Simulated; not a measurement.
LiAl3 under changes of volume

One of the cells (15.950 Å³/atom); the others are scaled copies at fixed shape and fractional positions:

```
CELL_PARAMETERS angstrom
3.99584 0.00000 0.00000
0.00000 3.99584 0.00000
0.00000 0.00000 3.99584
ATOMIC_POSITIONS crystal
Al 0.00000 0.50000 0.50000
Al 0.50000 0.00000 0.50000
Al 0.50000 0.50000 0.00000
Li 0.00000 0.00000 0.00000
```

The cell comes from a database or a generator and needn't be the stable form of this composition.

```yaml
Program: an electronic-structure code
Functional: PBE
Potentials_or_basis: built-in PAW
Cutoff: "420 eV (not typed: the program's choice for these potentials)"
k_mesh: 7 × 7 × 7
Occupations: fermi-dirac, width 0.05 eV
Spin: no spin polarisation
```

```csv
volume (Å³/atom),energy over the lowest point (meV/atom),pressure (GPa)
14.993,?,?
15.312,14.01,4.6
15.631,6.36,3.0
15.950,1.80,1.5
16.269,0.00,0.2
16.588,0.73,-1.0
16.907,3.75,-2.1
```

Question: What does the run at 14.993 Å³/atom give?

Answer: Energy over the lowest point 25.04 meV/atom; pressure 6.4 GPa.

Worked out: A Birch-Murnaghan fit of order 3 (a polynomial in V^(-2/3)) to the other rows has its minimum at 16.33 Å³/atom with B0 = V·E''(V) = 64 GPa and B' = 4.0. It gives 25.04 meV/atom at 14.993 Å³/atom, against the run's 25.04, and -dE/dV = 6.5 GPa, against 6.4.

Energies are extrapolated to zero smearing.

Cost: 7 timed runs behind this (PBE single point; inputs of 4 atoms) took 0.59 to 0.82 s of wall time each (median 0.62 s), on 2 threads of Arm Neoverse V2. Launch command: `dft run input.yaml --threads 2 --pin off --max-ram 5120MiB --backend cpu --events-out ev --progress --plain --runs-dir out`. The hosts were shared with other jobs. The program was a development build.
